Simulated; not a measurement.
## Defect calculation, host BN

Theory: DFT PBE+D3(BJ), scalar-relativistic, plane waves, PAW. Run with 420 eV cutoff, 2×2×2 k-mesh, shifted by half a step, Gaussian smearing of 0.01 eV, collinear spin in charge +1, -1 alone.

Host crystal, relaxed:

```
B N
1.0
     0.00000    3.33948    2.16883
     1.25384    0.00000    2.16883
     1.25384    3.33948    0.00000
B N
1 1
Direct
  0.00011 0.00011 0.99989
  0.66659 0.66659 0.33341
```

Supercell of 48 atoms, rows in host cell vectors: 0 2 -2; 2 0 0; 2 -4 -2. Atoms relax at the host's cell, keeping the symmetry that the supercell leaves at the site. The cell is small, so energies carry finite-size errors of tenths of an eV. The host's Kohn–Sham gap is 3.54 eV. Atoms are taken from and returned to the elements' standard states. Charged cells are corrected for image charges with the computed static dielectric tensor (mean 5.4) and aligned with the host's potential at far atoms (alignment terms reach 0.62 eV; the program doubts the alignment in some charges, where it is up to 0.62 eV). No band-filling term is added, and the Fermi level counts from the host's valence band top.

Starting moments were lost in some runs.

The defect is a foreign atom on a N site at (0.667, 0.667, 0.333) of the host cell.

```tsv
charge	E_f at the valence band top (eV)	over the neutral state (eV)	moment (μB)	largest move (Å)	atoms near the site
+1	8.55	-0.10	0.00	0.70	1 B at 1.77 Å, 2 B at 1.78 Å
0	8.65	0.00	0.00	0.73	3 B at 1.76 Å
-1	12.82	4.17	0.00	0.34	1 B at 1.75 Å, 2 B at 1.76 Å
```

Among the charges computed the stable one is +1 at the valence band top, changing to 0 at 0.10 eV. In charge -1 the extra carrier would gain by moving to a band edge of the host, so it isn't bound in the gap. In charge +1, -1 the cell has partly filled bands: a level of the defect may be part filled, the carrier may sit in the host's bands, or levels may cross between the k points, so transitions that involve it are doubtful.

Problem. Which element is it? Judge by the nearest distance in charge 0 and covalent radii.
A. In
B. Ag
C. K
D. As
E. H

Solution. D. The nearest neighbour is B at 1.76 Å, and the summed covalent radii with B are 2.29 Å for Ag, 2.03 Å for As, 1.15 Å for H, 2.26 Å for In, 2.87 Å for K, so As fits best. Bonds can miss such sums by a tenth of an ångström or more.

Wall-clock times, where recorded: PBE+D3(BJ) single point (48 atoms), 12 s on 4 threads of Arm Neoverse V1; PBE+D3(BJ) cell relaxation (2 atoms), 92 s on one thread of Intel Xeon Platinum 8259CL (Skylake/Cascade Lake); PBE+D3(BJ) relaxation (3 runs, 48 atoms), 87 s to 2.4 min each on 4 threads of Arm Neoverse V1. Launch command of the longest: `dft run input.yaml --threads 4 --pin off --max-ram 6144MiB --backend cpu --events-out ev --progress --plain --runs-dir out`. The times give a sense of scale, and aren't a controlled comparison. The machines were shared with other jobs. The program was a development build.
